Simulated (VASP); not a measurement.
NaHg2: single point with PBE

The system is NaHg2.

```
CELL_PARAMETERS angstrom
5.02900 0.00000 0.00000
-2.51450 4.35524 0.00000
0.00000 0.00000 3.23040
ATOMIC_POSITIONS crystal
Hg 0.68341 0.34568 0.52528
Hg 0.33739 0.66968 0.48480
Na 0.00156 0.01013 0.00597
```

The cell isn't the ideal one: atoms moved at random, drawn with an rms of 0.05 Å.

| Item | Value |
| --- | --- |
| Program | VASP 6.6.1 |
| Task | single point |
| Functional | PBE |
| Potentials or basis | VASP PAW PBE potentials, release 64 (Hg, Na_pv) |
| Cutoff | 520 eV |
| k mesh | 6 × 6 × 8 |
| Occupations | fermi-dirac, width 0.05 eV |
| Spin | no spin polarisation |
| Further INCAR settings | ALGO = Normal; EDIFF = 1e-07; NBANDS = 22 |

- Pressure: 2.9 GPa
- Largest force: 0.274 eV/Å
- Band gap on the k mesh: none (metal or under the smearing width)

Forces in eV/Å, atoms in the order of the input:
```
Hg  -0.224 -0.159  0.011
Hg   0.151  0.179 -0.009
Na   0.073 -0.020 -0.002
```

Stress tensor (GPa, compression positive):
```
 3.72  0.39 -0.03
 0.39  2.98 -0.03
-0.03 -0.03  2.04
```

Levels at points of the mesh, in eV from the Fermi level:
| k point | band 14 | band 15 | band 16 | band 17 | band 18 | band 19 |
| --- | --- | --- | --- | --- | --- | --- |
| (0.00, 0.00, 0.00) | -6.49 | -0.20 | 1.04 | 1.22 | 3.54 | 3.77 |
| (0.50, 0.00, 0.00) | -5.47 | -5.30 | -0.73 | 1.02 | 7.57 | 8.00 |
| (0.00, 0.50, 0.00) | -5.58 | -5.06 | -0.73 | 0.92 | 7.80 | 8.13 |
| (0.50, 0.50, 0.00) | -5.55 | -5.13 | -0.73 | 0.95 | 7.73 | 8.10 |
| (0.00, 0.00, 0.50) | -4.06 | -2.32 | 2.80 | 3.88 | 4.01 | 4.08 |
| (0.50, 0.00, 0.50) | -2.92 | -2.28 | -0.43 | 0.95 | 1.78 | 3.75 |
| (0.00, 0.50, 0.50) | -3.01 | -2.09 | -0.56 | 1.12 | 1.78 | 3.66 |
| (0.50, 0.50, 0.50) | -2.99 | -2.14 | -0.53 | 1.08 | 1.79 | 3.68 |

Run time: 82 s on 1 thread of Intel(R) Xeon(R) Platinum 8559C (Emerald Rapids), on a shared host, peak memory 0.33 GiB.

Spin-orbit coupling is left out, which matters for the levels of Hg.
